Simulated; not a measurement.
## ThSb under changes of volume

One of the cells (32.155 Å³/atom); the others are scaled copies at fixed shape and fractional positions:

```xyz
2
Lattice="0.0000 3.1799 3.1799 3.1799 0.0000 3.1799 3.1799 3.1799 0.0000" Properties=species:S:1:pos:R:3 pbc="T T T"
Th    0.0000    0.0000    0.0000
Sb    3.1799    3.1799    3.1799
```

```yaml
Program: an electronic-structure code
Functional: PBE
Potentials_or_basis: built-in PAW
Cutoff: "420 eV (not typed: the program's choice for these potentials)"
k_mesh: 7 × 7 × 7
Occupations: fermi-dirac, width 0.05 eV
Spin: no spin polarisation
```

| volume (Å³/atom) | energy over the lowest point (meV/atom) | pressure (GPa) |
| --- | --- | --- |
| 30.264 | 35.99 | 6.0 |
| 30.894 | 16.50 | 4.0 |
| 31.525 | ? | ? |
| 32.155 | 0.00 | 0.4 |
| 32.786 | 1.50 | -1.1 |
| 33.416 | 8.64 | -2.5 |

What does the run at 31.525 Å³/atom give?

Energy over the lowest point 4.76 meV/atom; pressure 2.1 GPa.

Worked out: A Birch-Murnaghan fit of order 3 (a polynomial in V^(-2/3)) to the other rows has its minimum at 32.31 Å³/atom with B0 = V·E''(V) = 79 GPa and B' = 4.5. It gives 4.75 meV/atom at 31.525 Å³/atom, against the run's 4.76, and -dE/dV = 2.1 GPa, against 2.1.

Energies are extrapolated to zero smearing.

Time and hardware: 6 timed runs behind this (PBE single point; inputs of 2 atoms) took 1 to 1.8 s of wall time each (median 1.2 s), on 2 threads of Arm Neoverse V1. Launch command: `dft run input.yaml --threads 2 --pin off --max-ram 5120MiB --backend cpu --events-out ev --progress --plain --runs-dir out`. The hosts were shared, and the program was a development build.
